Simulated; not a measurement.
Theory: DFT PBE, scalar-relativistic, plane waves, PAW. All cells share a 420 eV cutoff and Γ-centred k meshes spaced at most about 0.3 Å⁻¹ (about 0.25 or finer for metals, 2π included). No spin polarisation.

Temperature and zero-point effects are left out.

Question: Which of these relaxed structures of Ti4AlN3 is the lowest in energy?
A. Space group P6_3/mmc (No. 194), hexagonal, a = 2.993 Å, c = 23.465 Å. Around Ti on its first site lie 3 N at 2.07 Å, 3 Al at 2.84 Å and 9 Ti at 2.92–2.99 Å; around Ti on its second site lie 6 N at 2.11–2.14 Å and 12 Ti at 2.92–3.06 Å; Al has 6 Ti at 2.84 Å and 6 Al at 2.99 Å; around N on a site of symmetry -3m lie 6 Ti at 2.14 Å; 1 more site not described.
B. Space group R-3m (No. 166), trigonal, a = 2.996 Å, c = 35.420 Å. Ti on its first site is surrounded by 6 N at 2.12–2.14 Å and 12 Ti at 2.92–3.06 Å; Ti on its second site is surrounded by 3 N at 2.07 Å, 3 Al at 2.87 Å and 9 Ti at 2.92–3.00 Å; Al is surrounded by 6 Ti at 2.87 Å and 6 Al at 3.00 Å; around N on a site of symmetry 3m lie 6 Ti at 2.07–2.12 Å; 1 more site not described.
C. Space group P6_3/mmc (No. 194), hexagonal, a = 2.968 Å, c = 23.896 Å. Ti on its first site has 6 N at 2.15 Å; Ti on its second site is surrounded by 3 N at 2.04 Å and 3 Al at 2.84 Å; Al is surrounded by 6 Ti at 2.84 Å and 6 Al at 2.97 Å; N on a site of symmetry 3m has 6 Ti at 2.04–2.15 Å; 1 more site not described.

Answer: A. The next of these, B, lies 42 meV/atom higher. Counting N atoms around Al and Ti (those within 1.25 times the shortest such distance or 1.15 times the sum of covalent radii, 1.27 where that leaves under three; the shortest distance is added where it exceeds 1.18 times the sum of covalent radii; a slash parts the counts of unlike sites): A has Ti 3/6, Al 6 from 3.8 Å; B has Ti 3/6, Al 6 from 3.8 Å; C has Ti 3/6, Al 6 from 3.8 Å. Origin: A, reached from a cell as deposited in COD, among other starts; B and C, invented.

Cells relaxed within their symmetry can be saddle points. Some structure types and database cells were kept out of the candidates from the start, so a known form may be missing.
